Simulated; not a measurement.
# V: relaxing cell and atoms and elastic constants

The task, for V: 2 runs in a chain (relaxing cell and atoms and elastic constants).

Computed with an electronic-structure code (DFT PBE, scalar-relativistic, plane waves, PAW, unless a step's input says otherwise).

**Experimental background.**

Inelastic x-ray scattering and diffraction on single crystals in a diamond anvil cell, with helium or neon as the medium, place the onset of the rhombohedral (R-3m) distortion between 34 and 39 GPa at room temperature [3]. Earlier powder diffraction, quoted in the same paper, put the transition at 69 GPa [3]. The onset depends on how hydrostatic the pressure is, which may explain part of the difference.

Four-wire resistance of a 100 nm film grown by molecular beam epitaxy on Si/Si-N shows superconductivity setting in at about 5.2 K, in nominally zero field [4]. A 30 nm evaporated film on oxidised silicon has Tc = 4.18 K [5]. Both lie below the usual bulk value of about 5.4 K.

Electronic Raman scattering from an electropolished single crystal gives an electron-phonon coupling constant of 0.87, between the transport and McMillan values tabulated with it [2].

Dynamic nanoindentation of an ultra-fine-grained polycrystal (200 nm grains) gives a Young's modulus of 144 ± 1 GPa [1]. This is high against the usual 130 GPa or so.

Resonant soft x-ray Bragg diffraction from a V/Fe superlattice on MgO(001) gives peaks in the real refractive index of vanadium of 1.0065 at 513.6 eV (L3) and 1.0033 at 520.4 eV (L2) [6].

Sources

[1] "Dynamic nanoindentation testing: is there an influence on a material’s hardness?" (2017, doi:10.1080/21663831.2017.1331384)
[2] "Electronic Raman scattering in metals: effects of electron-phonon coupling" (2012, arXiv:1204.4582)
[3] "Phonon triggered rhombohedral lattice distortion in vanadium at high pressure" (2016, doi:10.1038/srep31887)
[4] "Crystal-Chemical Origins of the Ultrahigh Conductivity of Metallic Delafossites" (2023, arXiv:2308.14257)
[5] "On the origin of the controversial electrostatic field effect in superconductors" (2021, doi:10.1038/s41467-021-22998-0)
[6] "Refractive index of vanadium determined by resonant diffraction of soft x-rays" (2012, arXiv:1201.0109)

The values used for the comparison:

A printed reference work, data compilation reports, for a bulk crystal of V: debye temperature 383 K; lattice constant a 3.024 Å at 300 K.

The runs below are set against these values where they give the same quantity.

### 1 The system as given

The structure is cubic, space group Im-3m (No. 229). The conventional cell has a = 3.000 Å, b = 3.000 Å, c = 3.000 Å, α = 90.00°, β = 90.00°, γ = 90.00°. Around V (site symmetry m-3m) lie 8 V at 2.60 Å.

As a file:

```xyz
1
Lattice="-1.5000 1.5000 1.5000 1.5000 -1.5000 1.5000 1.5000 1.5000 -1.5000" Properties=species:S:1:pos:R:3 pbc="T T T"
V     0.0000    0.0000    0.0000
```

### 2 Relaxing cell and atoms: V, no spin

File input.yaml:

```yaml
crystal:
  lattice:
    - [-1.5, 1.5, 1.5]
    - [1.5, -1.5, 1.5]
    - [1.5, 1.5, -1.5]
  atoms:
    - { symbol: V, position: [0.0, 0.0, 0.0] }
scf:
  occupations: { method: gaussian, width: 0.1 }
output:
  forces: true
  stress: true
  eigenvalues: true
  write_density: true
  write_potential: true
  elf: true
  volumetric_format: npy
kpoints:
  mp_grid: { grid: [60, 60, 60] }
hamiltonian:
  xc: pbe
relax:
  f_tol: 0.003
  max_steps: 60
  cell: { stress_tol: 0.02 }
```

The run is started by

```sh
$ dft run input.yaml --threads 8 --pin off --max-ram 24576MiB --backend cpu --events-out ev --progress --plain --runs-dir out
```

The program printed:

```text
Warning: RAYON_NUM_THREADS=8 ignored (pool sized by the plan → 8); use --threads N
Engine: dft, x86_64-unknown-linux-gnu
Pseudopotentials: kind: paw
Pseudopotential: V, paw, valence charge 13, recommended cutoff 420 eV (normal), V.paw
Functional definition: PBE
  parameter kappa = 0.804
  parameter beta = 0.06672455060314922
  exchange = pbe_x(kappa = kappa, mu = beta*pi^2/3)
  correlation = pbe_c(beta = beta)
Crystal: 1 atoms, lattice volume = 13.500 Å³
Basis set: ecut = 420 eV, 249 PW (Γ), exchange–correlation on 36×36×36 points (8 copies of the dense FFT grid, shifted against one another)
Bands: 11, of which v1, the nominal top of the filled ones, is band 7 counted from 1 (6 counted from 0)
Symmetry: 48 space group operations
Space group: Im-3m (ITA 229), of the structure as read, at distance tolerance 2.4e-5 Å
k-points: 5216 of 216000
Non-local potential: V, projectors of the file, l = 0: 3, l = 1: 2, l = 2: 3, l = 3: 1
PAW form: soft (Blöchl's): semilocal exchange-correlation on the pseudo side does not see the compensation charge
PAW one-centre angular grid: V, 590 points (default); XC on 64 Gauss nodes
Initial density: superposition of atomic densities (neutral atoms: chi_scale 0, normalization atom), corrected by the library's trained network
Initial wavefunctions: pseudopotential atomic-orbital guess
Functional: x = pbe(κ = 0.804, μ = 0.2195149727645171), c = pbe(β = 0.06672455060314922)
SCF iter   1: F=—  HF=-2912.415094 eV  |F-HF|=—  |Δ(HF+E_count)|=         —  Δρ=4.76e-3  dr2=8.18e-4  ethr=1.77e-3  ⟨swp⟩=4.0  Hψ=289324  notcnv=0
preconditioner: auto → none  [metal: Δε(μ)=0.001 eV  Ē_g=6.723 eV  σ=0.100 eV  W_gap=0.01  n_scr=0 (ndim 8)  ℏωp=22.6 eV  f_vac=0.000  D(μ)=1.81/eV (n_scr^D=18)]
SCF iter   2: F=—  HF=-2912.415086 eV  |F-HF|=—  |Δ(HF+E_count)|=   7.19e-6  Δρ=2.40e-3  dr2=2.09e-4  ethr=6.29e-6  ⟨swp⟩=1.0  Hψ=99104  notcnv=0
SCF iter   3: F=—  HF=-2912.415140 eV  |F-HF|=—  |Δ(HF+E_count)|=   5.39e-5  Δρ=1.19e-4  dr2=1.72e-6  ethr=1.60e-6  ⟨swp⟩=1.0  Hψ=56329  notcnv=0
SCF iter   4: F=—  HF=-2912.415136 eV  |F-HF|=—  |Δ(HF+E_count)|=   4.55e-6  Δρ=7.67e-5  dr2=5.62e-7  ethr=1.32e-8  ⟨swp⟩=2.2  Hψ=83717  notcnv=0
iter 5 did not close the SCF: its close was put off for the readings that it lacked (scf_convergence_deferred on its scf_iter line)
SCF iter   5: F=-2912.415135 eV  HF=-2912.415135 eV  |F-HF|=5.80e-8  |Δ(HF+E_count)|=   1.88e-7  Δρ=2.27e-5  dr2=5.14e-8  ethr=4.33e-9  ⟨swp⟩=2.6  Hψ=80819  notcnv=0
SCF iter   6: F=-2912.415135 eV  HF=-2912.415135 eV  |F-HF|=2.08e-9  |Δ(HF+E_count)|=   1.90e-8  Δρ=4.24e-6  dr2=1.76e-9  ethr=3.95e-10  ⟨swp⟩=4.4  Hψ=268127  notcnv=0
SCF 1 converged in 6 iterations: F = -2912.415135 eV  dr2 = 1.76e-9
relax step   1: F+E_penalty+E_count = -2912.41513548 eV  Δ(F+E_penalty+E_count) = +0.000e0 eV  max|allowed force component| = 0.000e0 eV/Å  Δτ_max = 0.0000 Å  P = -0.578 GPa  Ω = 13.500 Å³  (6 SCF iters, dr2 threshold 1.00e-7 eV, accepted)
Crystal: 1 atoms, lattice volume = 13.454 Å³
Initial density: handed on by an earlier stage of this run
Initial wavefunctions: those handed on with the density
iter 1 solved again at ethr=4.30e-8 eV; its pass at ethr=3.10e-3 eV (dr2=5.58e-6 eV) is discarded
SCF iter   1: F=—  HF=-2912.415241 eV  |F-HF|=—  |Δ(HF+E_count)|=         —  Δρ=2.23e-4  dr2=6.40e-6  ethr=4.30e-8  ⟨swp⟩=2.3  Hψ=363782  notcnv=0
preconditioner: auto → none  [metal: Δε(μ)=0.001 eV  Ē_g=6.748 eV  σ=0.100 eV  W_gap=0.01  n_scr=0 (ndim 8)  ℏωp=22.6 eV  f_vac=0.000  D(μ)=1.80/eV (n_scr^D=18)]
SCF iter   2: F=—  HF=-2912.415239 eV  |F-HF|=—  |Δ(HF+E_count)|=   1.68e-6  Δρ=1.49e-4  dr2=1.65e-6  ethr=4.30e-8  ⟨swp⟩=2.0  Hψ=91081  notcnv=0
SCF iter   3: F=—  HF=-2912.415239 eV  |F-HF|=—  |Δ(HF+E_count)|=   2.47e-7  Δρ=4.57e-5  dr2=8.13e-8  ethr=7.69e-10  ⟨swp⟩=4.7  Hψ=274195  notcnv=0
SCF iter   4: F=-2912.415239 eV  HF=-2912.415239 eV  |F-HF|=5.31e-9  |Δ(HF+E_count)|=   2.53e-7  Δρ=8.94e-6  dr2=8.79e-9  ethr=6.25e-10  ⟨swp⟩=7.8  Hψ=323861  notcnv=0
SCF 2 converged in 4 iterations: F = -2912.415239 eV  dr2 = 8.79e-9
relax step   2: F+E_penalty+E_count = -2912.41523882 eV  Δ(F+E_penalty+E_count) = -1.033e-4 eV  max|allowed force component| = 0.000e0 eV/Å  Δτ_max = 0.0000 Å  P = +0.047 GPa  Ω = 13.454 Å³  energy of the carried Pulay correction = +2.602e-5 eV  (4 SCF iters, dr2 threshold 1.00e-7 eV, accepted)
Crystal: 1 atoms, lattice volume = 13.457 Å³
iter 1 solved again at ethr=5.16e-10 eV; its pass at ethr=3.10e-3 eV (dr2=6.71e-8 eV) is discarded
SCF iter   1: F=—  HF=-2912.415238 eV  |F-HF|=—  |Δ(HF+E_count)|=         —  Δρ=2.43e-5  dr2=7.53e-8  ethr=5.16e-10  ⟨swp⟩=2.3  Hψ=360143  notcnv=0
preconditioner: auto → none  [metal: Δε(μ)=0.000 eV  Ē_g=6.745 eV  σ=0.100 eV  W_gap=0.00  n_scr=0 (ndim 8)  ℏωp=22.6 eV  f_vac=0.000  D(μ)=1.80/eV (n_scr^D=18)]
SCF iter   2: F=—  HF=-2912.415237 eV  |F-HF|=—  |Δ(HF+E_count)|=   1.04e-6  Δρ=1.31e-5  dr2=1.33e-8  ethr=5.16e-10  ⟨swp⟩=2.3  Hψ=86938  notcnv=0
SCF iter   3: F=-2912.415237 eV  HF=-2912.415237 eV  |F-HF|=5.22e-10  |Δ(HF+E_count)|=   3.83e-9  Δρ=3.20e-6  dr2=4.72e-10  ethr=4.25e-11  ⟨swp⟩=5.6  Hψ=217896  notcnv=0
SCF 3 converged in 3 iterations: F = -2912.415237 eV  dr2 = 4.72e-10
relax step   3: F+E_penalty+E_count = -2912.41523738 eV  Δ(F+E_penalty+E_count) = +1.442e-6 eV  max|allowed force component| = 0.000e0 eV/Å  Δτ_max = 0.0000 Å  P = -0.000 GPa  Ω = 13.457 Å³  energy of the carried Pulay correction = +2.406e-5 eV  (3 SCF iters, dr2 threshold 5.53e-9 eV, accepted)
Initial wavefunctions: pseudopotential atomic-orbital guess (no wavefunctions were taken with the density)
iter 1 solved again at ethr=2.54e-9 eV; its pass at ethr=3.10e-3 eV (dr2=3.30e-7 eV) is discarded
SCF iter   1: F=—  HF=-2912.415215 eV  |F-HF|=—  |Δ(HF+E_count)|=         —  Δρ=7.35e-6  dr2=1.03e-9  ethr=2.54e-9  ⟨swp⟩=2.7  Hψ=442047  notcnv=0
SCF iter   2: F=—  HF=-2912.415214 eV  |F-HF|=—  |Δ(HF+E_count)|=   1.02e-6  Δρ=4.24e-6  dr2=5.78e-10  ethr=7.95e-12  ⟨swp⟩=2.0  Hψ=91446  notcnv=0
SCF iter   3: F=—  HF=-2912.415214 eV  |F-HF|=—  |Δ(HF+E_count)|=   1.69e-9  Δρ=3.16e-6  dr2=1.08e-9  ethr=4.44e-12  ⟨swp⟩=2.0  Hψ=85172  notcnv=0
SCF iter   4: F=—  HF=-2912.415214 eV  |F-HF|=—  |Δ(HF+E_count)|=  3.60e-10  Δρ=2.36e-7  dr2=2.93e-12  ethr=4.44e-12  ⟨swp⟩=2.1  Hψ=87126  notcnv=0
SCF iter   5: F=-2912.415214 eV  HF=-2912.415214 eV  |F-HF|=1.36e-12  |Δ(HF+E_count)|=  1.36e-12  Δρ=3.29e-8  dr2=8.45e-14  ethr=1.00e-12  ⟨swp⟩=4.0  Hψ=160211  notcnv=0
SCF 4 converged in 5 iterations: F = -2912.415214 eV  dr2 = 8.45e-14
relax step   4: F+E_penalty+E_count = -2912.41521363 eV  Δ(F+E_penalty+E_count) = +2.375e-5 eV  max|allowed force component| = 0.000e0 eV/Å  Δτ_max = 0.0000 Å  P = +0.000 GPa  Ω = 13.457 Å³  stress off target by 7.48e-6 GPa  SCF on the basis re-selected at this cell (its energy is not comparable with the rows above)  (5 SCF iters)
basis re-selected at this cell: Δ(F+E_penalty+E_count) = +2.375e-5 eV, ΔP = +0.000 GPa vs the last step (what re-selecting the basis moved, of the pressure what is left beyond the Pulay correction that the steps carried, after the strain that the cell walked since its last selection, with what the two solves' SCF thresholds leave and, on support functions, any second-order correction that the steps lacked; it is no measure of the basis error at this ecutwfc). This SCF's stress stands 7.48e-6 GPa from its target on what of the cell is left free (relax.cell.stress_tol is 2.00e-2 GPa) and its largest allowed force component is 0.00e0 eV/Å (relax.f_tol is 3.00e-3 eV/Å): within both
SCF converged after 5 iterations
Free energy (F): -2912.415214 eV
Harris-Foulkes:  -2912.415214 eV  (|F-HF|=1.36e-12)
Internal energy: -2912.406223 eV  (E = F + TS)
E sigma→0 (E₀):  -2912.410718 eV
Entropy (-TS):   -0.008990 eV (-8.990 meV/atom)
Fermi energy:    16.550149 eV
--- Per-component energies (eV) ---
  E_band       = -144.170480
  E_kinetic    = 336.477660
  E_local      = -893.022579  (includes V_loc(G=0)·N_el)
  E_nonlocal   = -45.616240
  E_hartree    = 410.609551
  E_xc         = -130.537799
  E_vxc        = -165.497835  (∫ρ·V_xc dr)
  E_paw        = -1112.709424  (= ΣΔE_a)
  E_vpaw       = -197.730829  (= ΣTr[D̂ρ^β])
  E_aug_tail   = 0.000254  (compensation charges beyond the density's cutoff)
  E_ewald      = -1477.607646
  E_smearing   = -0.008990  (= −TS)
  E_closure    = -0.000000  (closes the sum)
  Σ components = -2912.415214   (vs F -2912.415214, Δ=0.00e0)
--- Forces (eV/Å), atoms counted from 1 ---
  atom   1  V     -0.00000000    -0.00000000     0.00000000
  max |Σ_I F_I| component: 2.98e-32 eV/Å
--- Stress (GPa, compression-positive) ---
        0.000007      -0.000000      -0.000000
        0.000000       0.000007       0.000000
        0.000000       0.000000       0.000007
  P = ⅓ Tr σ = 0.0000 GPa (0.000 kbar)
--- Band table (eV; the first three rows and the last of 5216) ---
  k-point 0: bands = ["-47.1445", "-20.4407", "-20.4407", "-20.4407", "9.9534", "16.9622", "16.9622", "16.9622", "18.9791", "18.9791", "37.0938"]
  k-point 1: bands = ["-47.1439", "-20.4433", "-20.4415", "-20.4407", "9.9647", "16.9573", "16.9613", "16.9703", "18.9732", "18.9794", "37.0721"]
  k-point 2: bands = ["-47.1423", "-20.4511", "-20.4439", "-20.4408", "9.9986", "16.9428", "16.9586", "16.9945", "18.9558", "18.9804", "37.0075"]
  k-point 5215: bands = ["-46.8089", "-21.0588", "-21.0588", "-21.0588", "13.5475", "13.5475", "20.2848", "20.2848", "20.2848", "26.7669", "26.7669"]
--- Relaxed structure (3 steps of the walk, 3 accepted, 1 SCFs on fresh bases) ---
  F+E_penalty+E_count = -2912.41521363 eV   max|allowed force component| = 0.000e0 eV/Å   (the final SCF, on the basis selected at the relaxed cell)
  cell:  # Å, volume = 13.4570 Å³
    - [-1.4984052948209903, 1.4984052948209903, 1.4984052948209903]
    - [1.4984052948209903, -1.4984052948209903, 1.4984052948209903]
    - [1.4984052948209903, 1.4984052948209903, -1.4984052948209903]
  atoms:
    - { symbol: V, position: [0.0, 0.0, 0.0] }
```

Wall time 22 s (8 threads of Intel Xeon Platinum 8488C (Sapphire Rapids), shared host); peak memory 1.4 GiB.

The steps of the relaxation:

| step | energy from step 1 (eV/cell) | largest force component (eV/Å) | pressure (GPa) | volume (Å³) |
| --- | --- | --- | --- | --- |
| 1 | 0.0000 | 0.0000 | -0.58 | 13.50 |
| 2 | -0.0001 | 0.0000 | 0.05 | 13.45 |
| 3 | -0.0001 | 0.0000 | 0.00 | 13.46 |
| 4 | -0.0001 | 0.0000 | 0.00 | 13.46 |

Step 1 is the start. Step 4 repeats the geometry before it on a plane-wave basis chosen anew for that cell, so its energy need not be comparable with the rows above.

Lengths and angles in the start's conventional setting:

|  | before | after | change |
| --- | --- | --- | --- |
| a (Å) | 3.000 | 2.997 | -0.1 % |
| b (Å) | 3.000 | 2.997 | -0.1 % |
| c (Å) | 3.000 | 2.997 | -0.1 % |
| volume (Å³/atom) | 13.50 | 13.46 | -0.3 % |
| shortest distance (Å) | 2.598 | 2.595 | -0.1 % |
| space group (0.01 Å) | Im-3m | Im-3m | same |

The run keeps the 48 symmetry operations of the start, so it could not have lowered the symmetry.

Axes a, b and c in the maps are those of this run's conventional cell (a, b, c = 2.997, 2.997, 2.997 Å).

Density in a lattice plane of the grid's cell (edges 3.00 and 3.00 Å, at 0.000 of the third edge), which holds V.

Ten even steps from '0' (0.24 e/Å³) to '9' (16.77 e/Å³):
```
886431000000000000013468
665321000000000000012356
433210000000000000001233
211100000000000000000111
000000000000000000000000
000000000000000000000000
000000000000000000000000
000000000000000000000000
000000000000000000000000
000000000000000000000000
000000000000000000000000
000000000000000000000000
000000000000000000000000
000000000000000000000000
000000000000000000000000
211100000000000000000111
433210000000000000001233
665321000000000000012356
886431000000000000013468
997531000000000000013579
```
Columns run along the first of these edges and rows up along the second, over one cell in 24 and 20 even steps from the bottom left corner. Atoms in the plane (fractional): V at (0.00, 0.00).

ELF in the same plane.

Values, 12 rows by 12 columns:
```
0.73 0.75 0.65 0.30 0.14 0.30 0.45 0.30 0.14 0.30 0.65 0.75
0.69 0.65 0.47 0.20 0.19 0.39 0.51 0.39 0.19 0.20 0.47 0.65
0.36 0.30 0.20 0.16 0.30 0.47 0.54 0.47 0.30 0.16 0.20 0.30
0.13 0.14 0.19 0.30 0.43 0.49 0.51 0.49 0.43 0.30 0.19 0.14
0.26 0.30 0.39 0.47 0.49 0.47 0.45 0.47 0.49 0.47 0.39 0.30
0.41 0.45 0.51 0.54 0.51 0.45 0.41 0.45 0.51 0.54 0.51 0.45
0.26 0.30 0.39 0.47 0.49 0.47 0.45 0.47 0.49 0.47 0.39 0.30
0.13 0.14 0.19 0.30 0.43 0.49 0.51 0.49 0.43 0.30 0.19 0.14
0.36 0.30 0.20 0.16 0.30 0.47 0.54 0.47 0.30 0.16 0.20 0.30
0.69 0.65 0.47 0.20 0.19 0.39 0.51 0.39 0.19 0.20 0.47 0.65
0.73 0.75 0.65 0.30 0.14 0.30 0.45 0.30 0.14 0.30 0.65 0.75
0.66 0.73 0.69 0.36 0.13 0.26 0.41 0.26 0.13 0.36 0.69 0.73
```
Columns run along the first of these edges and rows up along the second, over one cell in 12 and 12 even steps from the bottom left corner. Atoms in the plane (fractional): V at (0.00, 0.00).

Both are smooth fields of the valence electrons: close to the nuclei they are not physical.

The highest ELF values outside the cores: 0.54 between the atoms, 1.7 Å from V.

### 3 Elastic constants

It takes the final geometry of step 2.

File input.yaml:

```yaml
crystal:
  lattice:
    - [-1.4984052948, 1.4984052948, 1.4984052948]
    - [1.4984052948, -1.4984052948, 1.4984052948]
    - [1.4984052948, 1.4984052948, -1.4984052948]
  atoms:
    - { symbol: V, position: [0.0, 0.0, 0.0] }
scf:
  occupations: { method: gaussian, width: 0.1 }
output:
  eigenvalues: true
kpoints:
  mp_grid: { grid: [60, 60, 60] }
hamiltonian:
  xc: pbe
elastic:
  mode: relaxed_ion
  amplitude: 0.005
  stencil: two_point
```

The run is started by

```sh
$ dft run input.yaml --threads 8 --pin off --max-ram 24576MiB --backend cpu --events-out ev --progress --plain --runs-dir out
```

The program printed, cut to the lines that bear on the results:

```text
Warning: RAYON_NUM_THREADS=8 ignored (pool sized by the plan → 8); use --threads N
[...]
[... 3 set-up lines as earlier in the session ...]
[...]
Crystal: 1 atoms, lattice volume = 13.457 Å³
Basis set: ecut = 420 eV, 249 PW (Γ), exchange–correlation on 36×36×36 points (8 copies of the dense FFT grid, shifted against one another)
Bands: 11, of which v1, the nominal top of the filled ones, is band 7 counted from 1 (6 counted from 0)
[... 2 set-up lines as earlier in the session ...]
k-points: 5216 of 216000
[...]
SCF iter   1: F=—  HF=-2912.415170 eV  |F-HF|=—  |Δ(HF+E_count)|=         —  Δρ=4.82e-3  dr2=8.35e-4  ethr=1.77e-3  ⟨swp⟩=4.0  Hψ=289458  notcnv=0
[...]
  moduli (Voigt/Reuss/Hill, GPa): K = 182.29/182.29/182.29   G = 39.74/31.50/35.62   E = 100.33   ν = 0.408
  mechanically stable: yes (min eigenvalue of sym C = 23.53 GPa)
  strain η (Voigt 11):  stress-route row diagonal C_11 = 267.68 GPa, energy-path curvature d²(F+E_count+ΔE)/dδ²/Ω₀ = 267.66 GPa
         δ    σ_11 (GPa)             F (eV)   n_scf  n_hpsi   n_pw
    -5.000e-3      -1.3577       -2912.4149305       7  2761819    276   relax 0 steps, max|allowed force component| 0.00e0 eV/Å
     5.000e-3       1.3191       -2912.4149348       6  2532131    276   relax 0 steps, max|allowed force component| 0.00e0 eV/Å
  strain η (Voigt 23):  stress-route row diagonal C_44 = 23.53 GPa, energy-path curvature d²(F+E_count+ΔE)/dδ²/Ω₀ = 23.53 GPa
         δ    σ_23 (GPa)             F (eV)   n_scf  n_hpsi   n_pw
    -5.000e-3      -0.1177       -2912.4151890       7  5324897    276   relax 0 steps, max|allowed force component| 0.00e0 eV/Å
     5.000e-3       0.1177       -2912.4151890       6  4809900    276   relax 0 steps, max|allowed force component| 0.00e0 eV/Å
```

Wall time 3.2 min (8 threads of Intel Xeon Platinum 8488C (Sapphire Rapids), shared host); peak memory 5 GiB.

Derived from the tensor and the density, 6.286 g/cm³, with v_l = √((B+4G/3)/ρ), v_t = √(G/ρ), v_m = [(2/v_t³+1/v_l³)/3]^(−1/3) and Θ = (ħ/k_B)·v_m·(6π²n/V)^(1/3):

| quantity | value |
| --- | --- |
| bulk modulus B | 182.3 GPa |
| shear modulus G | 35.6 GPa |
| B/G | 5.12 |
| universal anisotropy index | 1.31 |
| sound speeds v_l, v_t | 6046, 2380 m/s |
| Debye temperature Θ | 338 K |

Young's modulus by Cartesian direction:

| direction | E (GPa) |
| --- | --- |
| (1, 0, 0) | 172 |
| (0, 1, 0) | 172 |
| (0, 0, 1) | 172 |
| (1, 1, 0) | 80 |
| (1, 0, 1) | 80 |
| (0, 1, 1) | 80 |
| (1, 1, 1) | 68 |

### 4 Results

```
step  volume (Å³/atom)  pressure (GPa)  energy (eV)  gap on the mesh (eV)  time
   2             13.46             0.0    -2912.411                  0.00  22 s
```

```
                           quantity                                                                      value
relaxed cell, step 2 (conventional)  a = 2.997 Å, b = 2.997 Å, c = 2.997 Å, α = 90.00°, β = 90.00°, γ = 90.00°
        C11, C12, C44 (relaxed-ion)                                                           268, 140, 24 GPa
       B, G, E (Hill) (relaxed-ion)                                                           182, 36, 100 GPa
        Poisson ratio (relaxed-ion)                                                                       0.41
                  Debye temperature                                                                      338 K
```

The tensor is positive definite (least eigenvalue 24 GPa), so the crystal resists every homogeneous strain. B/G = 5.12 lies over 1.75, which by Pugh's rule of thumb suggests ductile behaviour; Young's modulus ranges from about 68 to 172 GPa with direction. A measured Debye temperature of V is 383 K (a printed reference work, data compilation); the calculated 338 K misses it by -11.8 %. Measured lattice constant a of V: 3.024 Å (300 K; a printed reference work, data compilation). This calculation gives 2.997 Å (-0.9 %). That is the cell relaxed with PBE, without thermal expansion or zero-point motion.
